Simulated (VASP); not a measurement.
SnS:

```xyz
2
Lattice="0.0000 2.9000 2.9000 2.9000 0.0000 2.9000 2.9000 2.9000 0.0000" Properties=species:S:1:pos:R:3 pbc="T T T"
Sn    2.9000    2.9000    2.9000
S     0.0000    0.0000    0.0000
```

Measurements of this composition are mostly on another form, of space group No. 62.

```yaml
Program: VASP 6.6.1
Task: relaxation of cell and atoms
Functional: PBEsol
Potentials_or_basis: VASP PAW PBE potentials, release 64 (Sn_d, S)
Cutoff: 600 eV
k_mesh: 10 × 10 × 10
Occupations: gaussian, width 0.03 eV
Spin: no spin polarisation
```

At the start: pressure -1.7 GPa; volume 24.39 Å³/atom.

Question: How do energy, volume and symmetry change on relaxing?

Answer: Over 3 steps the energy falls by 3.6 meV/atom and the volume is 23.71 Å³/atom (-2.8 %); space group Fm-3m (No. 225, to 0.05 Å).

The path:
| step | energy change (eV) | largest force (eV/Å) | pressure (GPa) | volume (Å³) |
| --- | --- | --- | --- | --- |
| 1 | 0.0000 | 0.0000 | -1.65 | 48.78 |
| 2 | -0.0065 | 0.0000 | 0.51 | 47.02 |
| 3 | -0.0071 | 0.0000 | 0.03 | 47.42 |

Final structure:
```
Sn S
1.0
     0.00000    2.87276    2.87276
     2.87276    0.00000    2.87276
     2.87276    2.87276    0.00000
Sn S
1 1
Direct
  0.50000 0.50000 0.50000
  0.00000 0.00000 0.00000
```

Caveat: the PAW data sets were made with another functional, which shifts forces and pressure a little.

The PBEsol cell relaxation behind this (2 atoms in its input) took 87 s on one MPI rank of AMD EPYC 7R13 (Zen 3). Launch command: `mpirun -np 1 vasp_std > vasp.out`. The host was shared with other jobs, which can slow a run.
